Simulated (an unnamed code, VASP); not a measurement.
# La2O3 (P-3m1) in two plane-wave programs

Wanted: the spread between two codes on one cell, functional and k mesh. The cell is taken from a series of runs on this material, whose earlier steps may have relaxed, scaled, displaced or heated it; both programs get it as it stands.

Program: the unnamed code. Level of theory: plane waves, with VASP 6.6.1 beside it; HSE06. Results are calculated unless marked as measured.

**1. The starting structure**

The structure is trigonal, space group P-3m1 (No. 164). Conventional cell: a = 3.906 Å, b = 3.906 Å, c = 6.041 Å, α = 90.00°, β = 90.00°, γ = 120.00°. La has 7 O at 2.35 to 2.70 Å nearest. Nearest to O lie 4 La at 2.35 to 2.42 Å. Nearest to O lie 6 La at 2.70 Å. Farther neighbours and most contacts between anions are not listed.

**2. VASP: single point, HSE06**

With cell and atoms fixed, the geometry can't cause a difference; cores, projectors, grids and the points listed under the comparison can.

Lines of VASP's logs that name or quote its potential files are left out.

The run reads the wave functions of an earlier VASP run, which isn't shown here.

The input, INCAR:

```
SYSTEM = La2O3
PREC = Accurate
ENCUT = 520
EDIFF = 1E-06
NELM = 100
ISMEAR = -1
SIGMA = 0.01
LREAL = .FALSE.
ALGO = Normal
LHFCALC = .TRUE.
AEXX = 0.25
GGA = PE
HFSCREEN = 0.208
LASPH = .TRUE.
NBANDS = 26
PRECFOCK = Fast
LORBIT = 11
LWAVE = .FALSE.
LCHARG = .FALSE.
KPAR = 8
ISIF = 2
```

The input, POSCAR:

```
La2O3
1.0
    3.9062097891     -0.0000000287      0.0000000000
   -1.9531048697      3.3828769242      0.0000000000
    0.0000000000      0.0000000000      6.0410030221
La O
2 3
Direct
    0.6666666667      0.3333333333      0.7546205369
    0.3333333333      0.6666666667      0.2453794631
    0.6666666667      0.3333333333      0.3539959450
    0.3333333333      0.6666666667      0.6460040550
    0.0000000000      0.0000000000      0.0000000000
```

The input, KPOINTS:

```
Automatic mesh
0
Gamma
6 6 3
0 0 0
```

The projector-augmented-wave data sets are La and O (PBE family, release 64).

On the command line:

```sh
> mpirun -np 8 vasp_std
```

Numbers of over 12 decimals in the logs are rounded to 6 here.

What it wrote:

```text
[banner, memory and clock lines left out]
running    8 mpi-ranks, on    1 nodes
 distrk:  each k-point on    1 cores,    8 groups
 distr:  one band on    1 cores,    1 groups

 POSCAR found type information on POSCAR LaO
 POSCAR found :  2 types and       5 ions
|                                                                             |
|           W    W    AA    RRRRR   N    N  II  N    N   GGGG   !!!           |
|           W    W   A  A   R    R  NN   N  II  NN   N  G    G  !!!           |
|           W    W  A    A  R    R  N N  N  II  N N  N  G       !!!           |
|           W WW W  AAAAAA  RRRRR   N  N N  II  N  N N  G  GGG   !            |
|           WW  WW  A    A  R   R   N   NN  II  N   NN  G    G                |
|           W    W  A    A  R    R  N    N  II  N    N   GGGG   !!!           |
|                                                                             |
|     For optimal performance we recommend to set                             |
|       NCORE = 2 up to number-of-cores-per-socket                            |
|     NCORE specifies how many cores store one orbital (NPAR=cpu/NCORE).      |
|     This setting can greatly improve the performance of VASP for DFT.       |
|     The default, NCORE=1 might be grossly inefficient on modern             |
|     multi-core architectures or massively parallel machines. Do your        |
|     Unfortunately you need to use the default for GW and RPA                |
|     calculations (for HF NCORE is supported but not extensively tested      |
|     yet).                                                                   |
|                                                                             |

 LDA part: xc-table for (Slater+PW92), standard interpolation
 found WAVECAR, reading the header
 POSCAR, INCAR and KPOINTS ok, starting setup
 FFT: planning ... GRIDC
 FFT: planning ... GRID_SOFT
 FFT: planning ... GRID
 reading WAVECAR
 the WAVECAR file was read successfully
 initial charge from wavefunction
 entering main loop
       N       E                     dE             d eps       ncg     rms          rms(c)
DAV:   1    -0.488647290966E+02   -0.48865E+02   -0.29740E+00  1602   0.255E+01    0.110E+00
DAV:   2    -0.488402542421E+02    0.24475E-01   -0.12394E-01  1504   0.367E+00    0.617E-01
DAV:   3    -0.488309662386E+02    0.92880E-02   -0.79267E-02  1528   0.238E+00    0.491E-01
DAV:   4    -0.488305154029E+02    0.45084E-03   -0.10276E-02  1744   0.887E-01    0.291E-01
DAV:   5    -0.488298897311E+02    0.62567E-03   -0.27084E-03  1328   0.355E-01    0.130E-01
DAV:   6    -0.488298754710E+02    0.14260E-04   -0.44743E-04  1728   0.183E-01    0.760E-02
DAV:   7    -0.488298318810E+02    0.43590E-04   -0.11153E-04  1720   0.824E-02    0.497E-02
DAV:   8    -0.488298301939E+02    0.16871E-05   -0.29916E-05  1568   0.388E-02    0.325E-02
DAV:   9    -0.488298298957E+02    0.29827E-06   -0.40554E-06  1152   0.220E-02
   1 F= -.48829830E+02 E0= -.48829830E+02  d E =-.161066E-13
```

From OUTCAR (step 2):

```text
ion  position               nearest neighbor table
   1  0.667  0.333  0.755-   4 2.35   4 2.35   4 2.35   3 2.42   5 2.70   5 2.70   5 2.70
   2  0.333  0.667  0.245-   3 2.35   3 2.35   3 2.35   4 2.42   5 2.70   5 2.70   5 2.70
   3  0.667  0.333  0.354-   2 2.35   2 2.35   2 2.35   1 2.42
   4  0.333  0.667  0.646-   1 2.35   1 2.35   1 2.35   2 2.42
   5  0.000  0.000  0.000-   1 2.70   2 2.70   2 2.70   1 2.70   1 2.70   2 2.70

  LATTYP: Found a hexagonal cell.
 ALAT       =     3.9062097891
 C/A-ratio  =     1.5465126934

 Subroutine GETGRP returns: Found 12 space group operations
 (whereof 12 operations were pure point group operations)

The static configuration has the point symmetry D_3d.

 Found     17 irreducible k-points:

   k-points           NKPTS =     17   k-points in BZ     NKDIM =    108   number of bands    NBANDS=     26

   dimension x,y,z NGX =    30 NGY =   30 NGZ =   48
   dimension x,y,z NGXF=    60 NGYF=   60 NGZF=   96

   ENCUT  =  520.0 eV  38.22 Ry    6.18 a.u.   7.26  7.26 11.23*2*pi/ulx,y,z

   NELECT =      40.0000    total number of electrons

 k-points in reciprocal lattice and weights: Automatic mesh
   0.00000000  0.00000000  0.00000000       0.009
   0.16666667 -0.00000000  0.00000000       0.056
   0.33333333 -0.00000000  0.00000000       0.056
   0.50000000 -0.00000000  0.00000000       0.028
   0.16666667  0.16666667  0.00000000       0.056
   0.33333333  0.16666667  0.00000000       0.111
   0.33333333  0.33333333  0.00000000       0.019
   0.00000000  0.00000000  0.33333333       0.019
   0.16666667 -0.00000000  0.33333333       0.056
[...]
-0.16666667  0.50000000  0.33333333       0.111
   0.33333333  0.33333333  0.33333333       0.037

  exchange ACFDT corr.  =         0.00000000  see jH, gK, PRB 81, 115126

 average (electrostatic) potential at core
       1 -91.3756       2 -91.3756       3 -60.4500       4 -60.4499       5 -59.9722

 E-fermi :   5.4905

 k-point     1 :       0.0000    0.0000    0.0000
  band No.  band energies     occupation
    ...
     16       3.0026      2.00000
     17       3.4170      2.00000
     18       4.8375      2.00000
     19       4.8375      2.00000
     20       5.1463      2.00000
     21      11.4506      0.00000
     22      11.5168      0.00000
     23      11.5168      0.00000
     24      12.1680      0.00000
     25      13.4504      0.00000
    ...

 k-point     2 :       0.1667   -0.0000    0.0000
  band No.  band energies     occupation
    ...
     16       3.1210      2.00000
     17       4.0449      2.00000
     18       4.4644      2.00000
     19       4.8298      2.00000
     20       5.0485      2.00000
     21      11.3939      0.00000
     22      11.7800      0.00000
     23      11.8482      0.00000
     24      12.4224      0.00000
     25      13.3511      0.00000
    ...

 k-point     3 :       0.3333   -0.0000    0.0000
  band No.  band energies     occupation
    ...
     16       3.9054      2.00000
     17       4.2115      2.00000
     18       4.4046      2.00000
     19       4.8953      2.00000
     20       4.9509      2.00000
     21      10.8851      0.00000
     22      12.0784      0.00000
     23      12.5620      0.00000
     24      12.8328      0.00000
     25      13.3837      0.00000
    ...

  Total        1.1119326      1.1119326      1.2984988     -0.0000000      0.0000000     -0.0000000
  in kB       22.3171240     22.3171240     26.0616141     -0.0000000      0.0000000     -0.0000000
  external PRESSURE =      23.5652873 kB  Pullay stress =       0.0000000 kB

  energy-cutoff  :      520.00
  volume of cell :       79.83
      direct lattice vectors                 reciprocal lattice vectors
     3.906209789 -0.000000029  0.000000000     0.256002636  0.147803189  0.000000000
    -1.953104870  3.382876924  0.000000000     0.000000002  0.295606381  0.000000000
     0.000000000  0.000000000  6.041003022     0.000000000  0.000000000  0.165535425

 POSITION                                       TOTAL-FORCE (eV/Angst)
 -----------------------------------------------------------------------------------
      1.95310      1.12763      4.55866        -0.000000     -0.000000     -0.063679
      0.00000      2.25525      1.48234        -0.000000      0.000000      0.063679
      1.95310      1.12763      2.13849        -0.000000      0.000000     -0.041559
      0.00000      2.25525      3.90251         0.000000     -0.000000      0.041559
      0.00000      0.00000      0.00000        -0.000000      0.000000      0.000000
 -----------------------------------------------------------------------------------
    total drift:                                0.000002      0.000000     -0.000011

  FREE ENERGIE OF THE ION-ELECTRON SYSTEM (eV)
  ---------------------------------------------------
  free  energy   TOTEN  =       -48.8298298957 eV

  energy  without entropy=      -48.8298298957  energy(sigma->0) =      -48.82982990

 total charge
# of ion       s       p       d       f       tot
--------------------------------------------------
    1        2.030   5.711   0.625   0.206   8.572
    2        2.030   5.711   0.625   0.206   8.572
    3        1.574   3.512   0.000   0.000   5.086
    4        1.574   3.512   0.000   0.000   5.086
    5        1.559   3.427   0.000   0.000   4.986
--------------------------------------------------
tot          8.766  21.874   1.249   0.412  32.302

[... 3 further parts left out ...]
```

The run ends at a pressure of 2.36 GPa, with forces up to 0.064 eV/Å.

(Continued in part 2 of 2.)

[Lines on the potential files, build, host, timing and source positions are cut from VASP's logs without a mark.]

[Logs are printed without paths, hosts, clocks, repeated set-up lines and the standing remarks that a program may print on its own settings, such as how far it seeks lower states.]

[Hosts, paths, dates, database ids (printed as entryN), source tags and the programs' standing remarks are cut or masked in the printed files.]

[VASP runs that did not converge can be left out without a line of their own.]
